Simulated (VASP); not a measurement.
# NiO2 (P-3m1) in VASP: further runs, part 2 of 2

VASP 6.6.1. Earlier steps stand in the parts before.

## Step 4: Relaxation of cell and atoms, PBE, collinear spin, ferromagnetic start

The input, INCAR:

```
SYSTEM = NiO2
PREC     = Accurate       ! precision mode
ENCUT    = 600            ! plane-wave cutoff, eV
EDIFF    = 1E-6           ! SCF threshold, eV
ISMEAR   = -1             ! smearing method
SIGMA    = 0.05           ! smearing width, eV
LREAL    = .False.        ! projectors in reciprocal space
LASPH    = .True.         ! aspherical terms in the spheres
NELM     = 150            ! most SCF steps
ALGO     = Fast           ! electronic algorithm
ISIF     = 3              ! what is computed and relaxed
LWAVE    = .False.        ! write WAVECAR
LCHARG   = .False.        ! write CHGCAR
ISPIN    = 2              ! spin polarisation
MAGMOM   = 1 0 0          ! initial moments
LORBIT   = 11             ! projections on sites
LMAXMIX  = 4              ! l up to which the mixer works
GGA      = PE             ! functional
IBRION   = 2              ! ionic algorithm
NSW      = 60             ! ionic steps
EDIFFG   = -0.02          ! ionic threshold
PSTRESS  = 0
```

The input, KPOINTS:

```
Automatic mesh
0
Gamma
  8 8 5
  0 0 0
```

The input, POSCAR:

```
NiO2
1.0
    2.7987818650      0.0000000000      0.0000000000
   -1.3993909325      2.4238161948      0.0000000000
    0.0000000000      0.0000000000      4.6182730000
Ni O
1 2
Direct
    0.0000000000      0.0000000000      0.5000000000
    0.3333333333      0.6666666667      0.2939610000
    0.6666666667      0.3333333333      0.7060390000
```

Potentials or basis: VASP PAW PBE potentials, release 64 (Ni, O).

Command:

```console
> cat potpaw_PBE.64/Ni/POTCAR potpaw_PBE.64/O/POTCAR > POTCAR
> mpirun -np 1 vasp_std > vasp.out
```

OUTCAR:

```text
SYSTEM = NiO2
   PREC = Accurate
   ENCUT = 600
   EDIFF = 1E-6
   ISMEAR = -1
   LREAL = .False.
   LASPH = .True.
   NELM = 150
   ISIF = 3
   ISPIN = 2
   LORBIT = 11
   GGA = PE
   IBRION = 2
   NSW = 60
   EDIFFG = -0.02
   PSTRESS = 0

 ion  position               nearest neighbor table
   1  0.000  0.000  0.500-   2 1.88   3 1.88   3 1.88   2 1.88   3 1.88   2 1.88
   2  0.333  0.667  0.294-   1 1.88   1 1.88   1 1.88
   3  0.667  0.333  0.706-   1 1.88   1 1.88   1 1.88

  LATTYP: Found a hexagonal cell.
 ALAT       =     2.7987818650
 C/A-ratio  =     1.6501010878

  Lattice vectors:

 A1 = (   2.7987818650,   0.0000000000,   0.0000000000)
 A2 = (  -1.3993909325,   2.4238161948,   0.0000000000)
 A3 = (   0.0000000000,   0.0000000000,   4.6182730000)

Analysis of symmetry for initial positions (statically):
=====================================================================
 Subroutine PRICEL returns:
 Original cell was already a primitive cell.

 Routine SETGRP: Setting up the symmetry group for a
 hexagonal supercell.

 Subroutine GETGRP returns: Found 12 space group operations
 (whereof 12 operations were pure point group operations)
 out of a pool of 24 trial point group operations.

The static configuration has the point symmetry D_3d.

Analysis of symmetry for dynamics (positions and initial velocities):
[... 305 lines left out ...]
      2     -14.7962      1.00000
      3      -3.2547      1.00000
      4      -3.0988      1.00000
      5      -3.0988      1.00000
      6       0.1366      1.00000
[... 895 lines left out ...]
      5      -2.1996      1.00000
      6      -1.4510      1.00000
[... 8 lines left out ...]
     15      16.4642      0.00000
     16      16.8744      0.00000

 [... further k-points ...]

[... ionic steps 4 to 18 ...]

--------------------------------------- Ionic step       19  -------------------------------------------

 number of electron      22.0000003 magnetization       0.0000000

 number of electron      22.0000003 magnetization      -0.0000000
[... 75 lines left out ...]
 number of electron      22.0000001 magnetization      -0.0000000

 number of electron      22.0000001 magnetization       0.0000000

 Free energy of the ion-electron system (eV)
  ---------------------------------------------------
  ext. energy  EPLUGINS =         0.00000000
  ---------------------------------------------------
  free energy    TOTEN  =       -17.46845810 eV

  energy without entropy =      -17.46845555  energy(sigma->0) =      -17.46845682

 E-fermi :   2.2493     XC(G=0): -10.1709

 val. band max:        1.7156438753   @ k =   0.1250   0.0000   0.4000
 cond. band min:       2.7764954651   @ k =   0.2500   0.0000   0.4000
 fundamental gap:      1.0608515898
 Fermi energy:         2.2493280338

 spin component 1

 k-point     1 :       0.0000    0.0000    0.0000
  band No.  band energies     occupation
      1     -17.6012      1.00000
      2     -15.2981      1.00000
      3      -3.6553      1.00000
      4      -3.5513      1.00000
      5      -3.5513      1.00000
      6      -0.3114      1.00000
[... 937 lines left out ...]
  FREE ENERGIE OF THE ION-ELECTRON SYSTEM (eV)
  ---------------------------------------------------
  free  energy   TOTEN  =       -17.4684581010 eV

  energy  without entropy=      -17.4684555481  energy(sigma->0) =      -17.46845682

 reached required accuracy - stopping structural energy minimisation

 total charge

# of ion       s       p       d       tot
------------------------------------------
    1        0.495   0.776   8.188   9.459
    2        1.590   3.316   0.000   4.907
    3        1.590   3.316   0.000   4.907
--------------------------------------------------
tot          3.676   7.408   8.188  19.272

 magnetization (x)

# of ion       s       p       d       tot
------------------------------------------
    1       -0.000  -0.000  -0.000  -0.000
    2       -0.000   0.000   0.000   0.000
    3       -0.000   0.000   0.000   0.000
--------------------------------------------------
tot         -0.000   0.000  -0.000  -0.000
```

OSZICAR:

```text
N       E                     dE             d eps       ncg     rms          rms(c)
DAV:   1     0.165697349091E+03    0.16570E+03   -0.12665E+04  2584   0.177E+03
DAV:   2    -0.112881197987E+02   -0.17699E+03   -0.16767E+03  2904   0.354E+02
DAV:   3    -0.250358651993E+02   -0.13748E+02   -0.13627E+02  3032   0.114E+02
DAV:   4    -0.252130273817E+02   -0.17716E+00   -0.17706E+00  3184   0.135E+01
[... 211 lines left out ...]
RMM:   4    -0.174684707954E+02    0.10852E-03   -0.11497E-03  2560   0.329E-01    0.451E-02
RMM:   5    -0.174684793585E+02   -0.85630E-05   -0.28808E-04  2560   0.248E-01    0.565E-02
RMM:   6    -0.174684573247E+02    0.22034E-04   -0.46065E-05  2562   0.856E-02    0.112E-02
RMM:   7    -0.174684584989E+02   -0.11743E-05   -0.12879E-05  2442   0.281E-02    0.578E-03
RMM:   8    -0.174684581010E+02    0.39795E-06   -0.15149E-06  1532   0.128E-02
  21 F= -.17468458E+02 E0= -.17468457E+02  d E =-.172783E-03  mag=    -0.0000
```

Wall time 12 min (1 thread of AMD EPYC 7R43 (Zen 3), shared host); peak memory 0.17 GiB.

Results:

* Free energy: -17.4685 eV
* Relaxed volume: 11.41 Å³/atom
* Relaxed cell: a = 2.824 Å, b = 2.824 Å, c = 4.956 Å, α = 90.00°, β = 90.00°, γ = 120.00°
* Space group after relaxing (to 0.05 Å): P-3m1 (No. 164)
* Energy gained by relaxing: 5.5 meV/atom
* Ionic steps: 21
* Pressure after relaxing: 0.0 GPa
* Largest force after relaxing: 0.020 eV/Å
* Band gap on the k mesh: 1.06 eV, indirect (least direct gap 1.29 eV)
* Net moment: 0.00 μB per cell
* Valence electrons inside the program's atomic spheres: Ni 9.46; O 4.91

Forces on the atoms (eV/Å):
```
Ni   0.000  0.000  0.000
O    0.000  0.000  0.020
O    0.000  0.000 -0.020
```

Step by step:
```tsv
step	energy change (eV)	largest force (eV/Å)	pressure (GPa)	volume (Å³)
1	0.0000	0.0262	3.36	31.33
2	-0.0010	0.3604	-2.70	32.33
3	-0.0060	0.1767	-0.10	31.83
4	-0.0080	0.0706	0.11	31.94
5	-0.0083	0.0270	0.18	31.98
6	-0.0083	0.0199	0.34	31.99
7	-0.0088	0.0330	0.02	32.12
8	-0.0097	0.0673	-0.69	32.51
9	-0.0088	0.1300	-2.14	33.29
10	-0.0098	0.0905	-1.39	32.82
11	-0.0099	0.0899	-1.36	32.84
12	-0.0102	0.0832	-1.15	32.89
13	-0.0108	0.0715	-1.22	32.99
14	-0.0118	0.0477	-1.07	33.20
15	-0.0132	0.0024	-0.86	33.61
16	-0.0142	0.1142	-0.29	34.43
17	-0.0141	0.0841	-0.39	34.18
18	-0.0150	0.0713	-0.13	34.17
19	-0.0162	0.0430	0.41	34.14
20	-0.0162	0.0323	0.53	34.13
21	-0.0164	0.0197	0.00	34.23
```

Final structure:
```
Ni O
1.0
     2.82376    0.00000    0.00000
    -1.41188    2.44545    0.00000
     0.00000    0.00000    4.95637
Ni O
1 2
Direct
  0.00000 0.00000 0.50000
  0.33333 0.66667 0.30935
  0.66667 0.33333 0.69065
```

Levels at points of the mesh, in eV from the valence-band top:
Spin up:
```csv
k point,band 9,band 10,band 11,band 12,band 13,band 14
"(0.00, 0.00, 0.00)",-0.94,-0.80,-0.30,2.24,2.24,7.49
"(0.50, 0.00, 0.00)",-1.69,-1.57,-0.97,1.59,2.17,12.46
```
Spin down:
```csv
k point,band 9,band 10,band 11,band 12,band 13,band 14
"(0.00, 0.00, 0.00)",-0.94,-0.80,-0.30,2.24,2.24,7.49
"(0.50, 0.00, 0.00)",-1.69,-1.57,-0.97,1.59,2.17,12.46
```

Caveat: an odd mesh through Γ misses points on the zone boundary, where band edges often lie.

## Step 5: The reference run

An earlier run on the cell as given: functional PBE; potentials or basis VASP PAW PBE potentials, release 64 (Ni, O); cutoff 520 eV; k mesh 11 × 11 × 6; occupations fermi-dirac, width 0.05 eV; collinear spin, ferromagnetic start; starting moments [1.0, 0.0, 0.0] μB.

- Pressure: 3.6 GPa
- Largest force: 0.031 eV/Å
- Band gap on the k mesh: 0.93 eV, indirect (least direct gap 1.19 eV)
- Net moment: 0.00 μB per cell
- Valence electrons inside the program's atomic spheres: Ni 9.51; O 4.92

## Step 6: Summary

| task | level | cell | k mesh | cutoff (eV) | smearing | gap on the mesh (eV) | pressure (GPa) | moment (μB) | largest force (eV/Å) |
| --- | --- | --- | --- | --- | --- | --- | --- | --- | --- |
| single point | PBEsol | as given | 11 × 11 × 6 | 520 | gaussian 0.05 eV | 0.86 | -4.0 | 0.00 | 0.41 |
| relaxation of cell and atoms | PBE | relaxed | 8 × 8 × 5 | 600 | fermi-dirac 0.05 eV | 1.06 | 0.0 | 0.00 | 0.02 |
| single point | PBE | as given | 11 × 11 × 6 | 520 | fermi-dirac 0.05 eV | 0.93 | 3.6 | 0.00 | 0.03 |

Alike in all rows: potentials or basis VASP PAW PBE potentials, release 64 (Ni, O); spin collinear, ferromagnetic start.

Caveats: an odd mesh through Γ misses points on the zone boundary, where band edges often lie; the PAW data sets were made with another functional, which shifts forces and pressure a little (some runs).

Total energies depend on the potentials used, so only differences within one code and one set of settings carry meaning.
